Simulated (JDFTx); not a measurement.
# Cr (Im-3m) in JDFTx: reference runs, part 2 of 2

JDFTx 1.7.0 (patched build). The steps go on from the part before.

## 8. Equation of state, PBEsol, collinear spin, ferromagnetic start, 13.35 Å³/atom (volume scaled by 1.02)

Cr.in

```
lattice \
   -2.8237813835     2.8237813835     2.8237813835 \
    2.8237813835    -2.8237813835     2.8237813835 \
    2.8237813835     2.8237813835    -2.8237813835
coords-type Lattice
ion Cr     0.0000000000     0.0000000000     0.0000000000 1

ion-species pseudo/Cr.upf
elec-cutoff 47
elec-ex-corr gga-PBEsol
kpoint-folding 12 12 12
elec-smearing Fermi 0.0018374661
elec-n-bands 14
spintype z-spin
initial-magnetic-moments Cr 3
elec-initial-magnetization 3 no
electronic-SCF nIterations 100 energyDiffThreshold 1e-09
electronic-minimize nIterations 30 energyDiffThreshold 1e-7
forces-output-coords Cartesian

dump-name run.$VAR
dump End Ecomponents EigStats BandEigs Kpoints Forces Stress
```

Potentials or basis: PseudoDojo-SR-PBEsol-0.4.1-standard with smoothed tails.

Command:

```console
jdftx -c 1 -i Cr.in -o Cr.out
```

What it wrote:

```text
*************** JDFTx 1.7.0 (patched build) ***************

Input parsed successfully to the following command list (including defaults):

basis kpoint-dependent
coords-type Lattice
core-overlap-check vector
coulomb-interaction Periodic
davidson-band-ratio 1.1
dump End Forces BandEigs EigStats Ecomponents Stress Kpoints
dump-name run.$VAR
elec-cutoff 47
elec-eigen-algo Davidson
elec-ex-corr gga-PBEsol
elec-initial-magnetization 3.000000 no
elec-n-bands 14 1
elec-smearing Fermi 0.00183747
electronic-minimize  \
	dirUpdateScheme      FletcherReeves \
	linminMethod         DirUpdateRecommended \
	nIterations          30 \
	history              15 \
	knormThreshold       0 \
	maxThreshold         no \
	energyDiffThreshold  1e-07 \
	nEnergyDiff          2 \
	convergeAll          no \
	alphaTstart          1 \
	alphaTmin            1e-10 \
	updateTestStepSize   yes \
	alphaTreduceFactor   0.1 \
	alphaTincreaseFactor 3 \
	nAlphaAdjustMax      3 \
	wolfeEnergy          0.0001 \
	wolfeGradient        0.9 \
	abortOnFailedStep    no \
	fdTest               no
electronic-scf  \
	nIterations	100 \
	energyDiffThreshold	1e-09 \
	residualThreshold	1e-07 \
	mixFraction	0.5 \
	qMetric	0.8 \
	history	10 \
	nEigSteps	2 \
	eigDiffThreshold	1e-08 \
	mixedVariable	Density \
	qKerker	0.8 \
	qKappa	-1 \
	verbose	no \
	mixFractionMag	1.5
exchange-regularization WignerSeitzTruncated
fluid None
fluid-ex-corr lda-TF lda-PZ
fluid-gummel-loop 10 1.000000e-05
fluid-minimize  \
	dirUpdateScheme      PolakRibiere \
	linminMethod         DirUpdateRecommended \
	nIterations          100 \
	history              15 \
	knormThreshold       0 \
	maxThreshold         no \
	energyDiffThreshold  0 \
	nEnergyDiff          2 \
	convergeAll          no \
	alphaTstart          1 \
	alphaTmin            1e-10 \
	updateTestStepSize   yes \
	alphaTreduceFactor   0.1 \
	alphaTincreaseFactor 3 \
	nAlphaAdjustMax      3 \
	wolfeEnergy          0.0001 \
	wolfeGradient        0.9 \
	abortOnFailedStep    no \
	fdTest               no
fluid-solvent H2O 55.338 ScalarEOS \
	epsBulk 78.4 \
	pMol 0.92466 \
	epsInf 1.77 \
	Pvap 1.06736e-10 \
	sigmaBulk 4.62e-05 \
	Rvdw 2.61727 \
	Res 1.42 \
	tauNuc 343133 \
	poleEl 15 7 1
forces-output-coords Cartesian
initial-magnetic-moments  \
	Cr 3
ion Cr   0.000000000000000   0.000000000000000   0.000000000000000 1
ion-species pseudo/Cr.upf
ion-width 0
ionic-minimize  \
	dirUpdateScheme      L-BFGS \
	linminMethod         DirUpdateRecommended \
	nIterations          0 \
	history              15 \
	knormThreshold       0.0001 \
	maxThreshold         no \
	energyDiffThreshold  1e-06 \
	nEnergyDiff          2 \
	convergeAll          no \
	alphaTstart          1 \
	alphaTmin            1e-10 \
	updateTestStepSize   yes \
[... 21 lines left out ...]
	maxThreshold         no \
	energyDiffThreshold  1e-06 \
	nEnergyDiff          2 \
	convergeAll          no \
	alphaTstart          1 \
	alphaTmin            1e-10 \
	updateTestStepSize   yes \
	alphaTreduceFactor   0.1 \
	alphaTincreaseFactor 3 \
	nAlphaAdjustMax      3 \
	wolfeEnergy          0.0001 \
	wolfeGradient        0.9 \
	abortOnFailedStep    no \
	fdTest               no
lcao-params -1 1e-06 0.00183747
pcm-variant GLSSA13
perturb-minimize  \
	nIterations            0 \
	algorithm              MINRES \
	residualTol            0.0001 \
	residualDiffThreshold  0.0001 \
	CGBypass               no \
	recomputeResidual      no
spintype z-spin
subspace-rotation-factor 1 yes
symmetries automatic
symmetry-threshold 0.0001

---------- Setting up symmetries ----------

Found 48 point-group symmetries of the bravais lattice
Found 48 space-group symmetries with basis
Applied RMS atom displacement 0 bohrs to make symmetries exact.

---------- Initializing the Grid ----------
R =
[     -2.82378      2.82378      2.82378  ]
[      2.82378     -2.82378      2.82378  ]
[      2.82378      2.82378     -2.82378  ]
unit cell volume = 90.0644
G =
[ -1.32228e-17    1.11255    1.11255  ]
[    1.11255 -1.32228e-17    1.11255  ]
[    1.11255    1.11255 -1.32228e-17  ]
Minimum fftbox size, Smin = [  32  32  32  ]
Chosen fftbox size, S = [  32  32  32  ]

---------- Exchange Correlation functional ----------
Initalized PBEsol GGA exchange.
Initalized PBEsol GGA correlation.

---------- Setting up pseudopotentials ----------
Width of ionic core gaussian charges (only for fluid interactions / plotting) set to 0

Reading pseudopotential file 'pseudo/Cr.upf':
  'Cr' pseudopotential, 'PBESOL' functional
  Generated using ONCVPSP code by D. R. Hamann
  14 valence electrons, 4 orbitals, 6 projectors, 1001 radial grid points, with lMax = 2
    3S    l: 0   occupation:  2.0   eigenvalue: -2.711048
    3P    l: 1   occupation:  6.0   eigenvalue: -1.666113
    3D    l: 2   occupation:  5.0   eigenvalue: -0.107633
    4S    l: 0   occupation:  1.0   eigenvalue: -0.147586
  Core radius for overlap checks: 1.64 bohrs.

Initialized 1 species with 1 total atoms.

Folded 1 k-points by 12x12x12 to 1728 k-points.

---------- Setting up k-points, bands, fillings ----------
Reduced to 72 k-points under symmetry.
Computing the number of bands and number of electrons
Calculating initial fillings.
nElectrons:  14.000000   nBands: 14   nStates: 144

----- Setting up reduced wavefunction bases (one per k-point) -----
average nbasis = 1386.494 , ideal nbasis = 1386.098

---------- Setting up ewald sum ----------
Optimum gaussian width for ewald sums = 1.763108 bohr.
Real space sum over 2197 unit cells with max indices [  6  6  6  ]
Reciprocal space sum over 2197 terms with max indices [  6  6  6  ]

---------- Allocating electronic variables ----------
Initializing wave functions:  linear combination of atomic orbitals
Note: number of bands (14) exceeds available atomic orbitals (10)
Cr (M=3) pseudo-atom majority spin occupations:   s ( 1 1 )  p ( 3 )  d ( 3.5 )
Cr (M=3) pseudo-atom minority spin occupations:   s ( 1 1 )  p ( 3 )  d ( 0.5 )
	FillingsUpdate:  mu: +0.438661346  nElectrons: 14.000000  magneticMoment: [ Abs: 0.94056  Tot: +0.92914 ]
LCAOMinimize: Iter:   0  F: -86.1977683076127619  |grad|_K:  4.610e-03  alpha:  1.000e+00
	FillingsUpdate:  mu: +0.590108783  nElectrons: 14.000000  magneticMoment: [ Abs: 1.14001  Tot: +1.14000 ]
LCAOMinimize: Iter:   1  F: -86.3397013600849448  |grad|_K:  7.541e-04  alpha:  3.860e-01  linmin: -3.822e-02  cgtest:  4.243e-01
LCAOMinimize: Encountered beta<0, resetting CG.
[... 13 lines of inner loops ...]
LCAOMinimize: Iter:   7  F: -86.3537752346463634  |grad|_K:  2.167e-07  alpha:  8.046e-01  linmin:  1.730e-04  cgtest:  1.110e-02
	FillingsUpdate:  mu: +0.600900258  nElectrons: 14.000000  magneticMoment: [ Abs: 0.00938  Tot: -0.00938 ]
LCAOMinimize: Iter:   8  F: -86.3537752353336145  |grad|_K:  9.783e-08  alpha:  1.039e+00  linmin:  6.935e-04  cgtest: -7.566e-04
LCAOMinimize: Converged (|Delta F|<1.000000e-06 for 2 iters).

-------- Electronic minimization -----------
Will mix electronic density at each iteration.
	FillingsUpdate:  mu: +0.600900258  nElectrons: 14.000000  magneticMoment: [ Abs: 0.00938  Tot: -0.00938 ]
	FillingsUpdate:  mu: +0.598259130  nElectrons: 14.000000  magneticMoment: [ Abs: 0.00938  Tot: -0.00938 ]
SCF: Cycle:  0   F: -86.362832353357831   dF: -9.057e-03   |Residual|: 4.570e-02   |deigs|: 4.916e-01
	FillingsUpdate:  mu: +0.604395333  nElectrons: 14.000000  magneticMoment: [ Abs: 0.00134  Tot: -0.00130 ]
SCF: Cycle:  1   F: -86.363665703284354   dF: -8.333e-04   |Residual|: 1.572e-02   |deigs|: 1.653e-02
	FillingsUpdate:  mu: +0.602306549  nElectrons: 14.000000  magneticMoment: [ Abs: 0.00036  Tot: -0.00029 ]
SCF: Cycle:  2   F: -86.363750161556396   dF: -8.446e-05   |Residual|: 7.743e-03   |deigs|: 3.783e-03
	FillingsUpdate:  mu: +0.602448132  nElectrons: 14.000000  magneticMoment: [ Abs: 0.00023  Tot: +0.00022 ]
SCF: Cycle:  3   F: -86.363757182937007   dF: -7.021e-06   |Residual|: 7.998e-04   |deigs|: 9.252e-04
	FillingsUpdate:  mu: +0.602308133  nElectrons: 14.000000  magneticMoment: [ Abs: 0.00019  Tot: -0.00015 ]
SCF: Cycle:  4   F: -86.363757344863970   dF: -1.619e-07   |Residual|: 6.465e-04   |deigs|: 6.296e-04
	FillingsUpdate:  mu: +0.602378956  nElectrons: 14.000000  magneticMoment: [ Abs: 0.00004  Tot: -0.00004 ]
SCF: Cycle:  5   F: -86.363757611418677   dF: -2.666e-07   |Residual|: 3.471e-05   |deigs|: 5.305e-04
	FillingsUpdate:  mu: +0.602383295  nElectrons: 14.000000  magneticMoment: [ Abs: 0.00001  Tot: +0.00000 ]
SCF: Cycle:  6   F: -86.363757616398544   dF: -4.980e-09   |Residual|: 3.939e-05   |deigs|: 4.472e-04
	FillingsUpdate:  mu: +0.602380090  nElectrons: 14.000000  magneticMoment: [ Abs: 0.00001  Tot: +0.00001 ]
SCF: Cycle:  7   F: -86.363757617618262   dF: -1.220e-09   |Residual|: 9.173e-06   |deigs|: 3.706e-04
	FillingsUpdate:  mu: +0.602378950  nElectrons: 14.000000  magneticMoment: [ Abs: 0.00000  Tot: +0.00000 ]
SCF: Cycle:  8   F: -86.363757617820696   dF: -2.024e-10   |Residual|: 2.117e-06   |deigs|: 3.551e-04
	FillingsUpdate:  mu: +0.602378975  nElectrons: 14.000000  magneticMoment: [ Abs: 0.00000  Tot: -0.00000 ]
SCF: Cycle:  9   F: -86.363757617860102   dF: -3.941e-11   |Residual|: 7.442e-07   |deigs|: 7.306e-04
SCF: Converged (|Delta E|<1.000000e-09 for 2 iters).

Setting wave functions to eigenvectors of Hamiltonian

# Stress tensor in Cartesian coordinates [Eh/a0^3]:
[   0.00118354            0            0  ]
[            0   0.00118354            0  ]
[            0            0   0.00118354  ]

# Ionic positions in lattice coordinates:
ion Cr   0.000000000000000   0.000000000000000   0.000000000000000 1

# Forces in Cartesian coordinates:
force Cr   0.000000000000000   0.000000000000000   0.000000000000000 1

# Energy components:
   Eewald =      -63.1502282959659524
       EH =       19.2534027456331636
     Eloc =      -63.7365134579144836
      Enl =       -6.4166017267842825
      Exc =      -12.9879637267389896
 Exc_core =        2.5287905574695051
       KE =       38.1456067784367363
-------------------------------------
     Etot =      -86.3635071258643165
       TS =        0.0002504919957804
-------------------------------------
        F =      -86.3637576178601023

IonicMinimize: Iter:   0  F: -86.363757617860102  |grad|_K:  0.000e+00
IonicMinimize: Converged (|grad|_K<1.000000e-04).

#--- Lowdin population analysis ---
# oxidation-state Cr +0.103
# magnetic-moments Cr -0.000

Dumping 'run.eigStats' ...
	eMin: -2.029844 at state 72 ( [ +0.000000 +0.000000 +0.000000 ] spin -1 )
	HOMO: +0.601891 at state 2 ( [ +0.000000 +0.000000 +0.166667 ] spin 1 )
	mu  : +0.602379
	LUMO: +0.605835 at state 77 ( [ +0.000000 +0.000000 +0.416667 ] spin -1 )
	eMax: +1.850590 at state 129 ( [ +0.250000 +0.250000 +0.250000 ] spin -1 )
	HOMO-LUMO gap: +0.003944
	Optical gap  : +0.011744 at state 59 ( [ +0.250000 +0.333333 -0.333333 ] spin 1 )
Done!
```

Results:

```yaml
Free_energy: -2350.0776 eV
Pressure: -34.8 GPa
Band_gap_on_the_k_mesh: none (metal or under the smearing width)
Net_moment: 0.00 μB per cell
Absolute_moment: 0.00 μB per cell
```

Caveat: the cell as given lies far from equilibrium; the starting moments collapsed, and a magnetic state may lie lower.

## 9. Equation of state, PBEsol, collinear spin, ferromagnetic start, 13.61 Å³/atom (volume scaled by 1.04)

Cr.in: that of step 8 with these lines changed.

```diff
@@ -1,5 +1,5 @@
 lattice \
-   -2.8237813835     2.8237813835     2.8237813835 \
-    2.8237813835    -2.8237813835     2.8237813835 \
-    2.8237813835     2.8237813835    -2.8237813835
+   -2.8421181400     2.8421181400     2.8421181400 \
+    2.8421181400    -2.8421181400     2.8421181400 \
+    2.8421181400     2.8421181400    -2.8421181400
 coords-type Lattice
```

Potentials or basis: PseudoDojo-SR-PBEsol-0.4.1-standard with smoothed tails.

Command:

```console
jdftx -c 1 -i Cr.in -o Cr.out
```

The run converged. Its results:

```
Free energy            : -2350.0190 eV
Pressure               : -37.0 GPa
Band gap on the k mesh : none (metal or under the smearing width)
Net moment             : 0.00 μB per cell
Absolute moment        : 0.00 μB per cell
```

Caveat: the cell as given lies far from equilibrium; the starting moments collapsed, and a magnetic state may lie lower.

## 10. Equation of state, PBEsol, collinear spin, ferromagnetic start, 13.87 Å³/atom (volume scaled by 1.06)

Cr.in: that of step 9 with these lines changed.

```diff
@@ -1,5 +1,5 @@
 lattice \
-   -2.8421181400     2.8421181400     2.8421181400 \
-    2.8421181400    -2.8421181400     2.8421181400 \
-    2.8421181400     2.8421181400    -2.8421181400
+   -2.8602212913     2.8602212913     2.8602212913 \
+    2.8602212913    -2.8602212913     2.8602212913 \
+    2.8602212913     2.8602212913    -2.8602212913
 coords-type Lattice
```

Command:

```console
jdftx -c 1 -i Cr.in -o Cr.out
```

The run converged. Its results:

```
Free energy            : -2349.9571 eV
Pressure               : -38.9 GPa
Band gap on the k mesh : none (metal or under the smearing width)
Net moment             : 0.00 μB per cell
Absolute moment        : 0.00 μB per cell
```

Caveat: the cell as given lies far from equilibrium; the starting moments collapsed, and a magnetic state may lie lower.

## 11. Equation of state, PBEsol, collinear spin, ferromagnetic start

No new run: the results of the series are fitted here.

Results:

* Equilibrium volume: 11.15 Å³/atom (rough: see the caveat)
* Bulk modulus: 285 GPa (rough)

Energy against volume, from the lowest point:
```
volume (Å³/atom)  energy (meV/atom)
          12.299               0.00
          12.561              40.03
          12.823              85.63
          13.084             136.11
          13.346             190.91
          13.608             249.52
          13.870             311.42
```

Caveat: the minimum lies near or beyond the end of the volumes run.
